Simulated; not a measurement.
The system is TiZn.

```
Zn Ti
1.0
     3.12375    0.00000    0.00000
     0.00000    3.12375    0.00000
     0.00000    0.00000    3.12375
Zn Ti
1 1
Direct
  0.00000 0.00000 0.00000
  0.50000 0.50000 0.50000
```

The cell comes from a database or a generator and needn't be the stable form of this composition.

| Item | Value |
| --- | --- |
| Program | unnamed code |
| Task | relaxation of cell and atoms |
| Functional | LDA |
| Potentials or basis | all-electron LAPW, scalar-relativistic |
| Basis error allowed | 0.001 eV/atom |
| k mesh | 9 × 9 × 9 |
| Occupations | fermi-dirac, width 0.05 eV |
| Spin | no spin polarisation |

At the start: volume 15.24 Å³/atom.

Question: How do energy, volume and symmetry change on relaxing?

Answer: Over 5 steps the energy falls by 20.7 meV/atom and the volume is 14.37 Å³/atom (-5.7 %); space group Pm-3m (No. 221, to 0.05 Å).

The path:
```csv
step,energy change (eV),largest force (eV/Å),volume (Å³)
1,0.0000,0.0000,30.48
2,-0.0376,0.0000,28.24
3,-0.0414,0.0000,28.79
4,-0.0415,0.0000,28.74
5,-0.0415,0.0000,28.74
```

Final structure:
```
CELL_PARAMETERS angstrom
3.06296 0.00000 0.00000
0.00000 3.06296 0.00000
0.00000 0.00000 3.06296
ATOMIC_POSITIONS crystal
Zn 0.00000 0.00000 0.00000
Ti 0.50000 0.50000 0.50000
```

The LDA cell relaxation behind this (2 atoms in its input) took 23 s of wall time on one thread of Arm Neoverse V1, with a peak memory of 0.3 GiB. The command was `dft run input.yaml --threads 1 --pin off --max-ram 3072MiB --backend cpu --events-out ev --progress --plain --runs-dir out`. The host was shared, so the time is rough. The program was a development build.
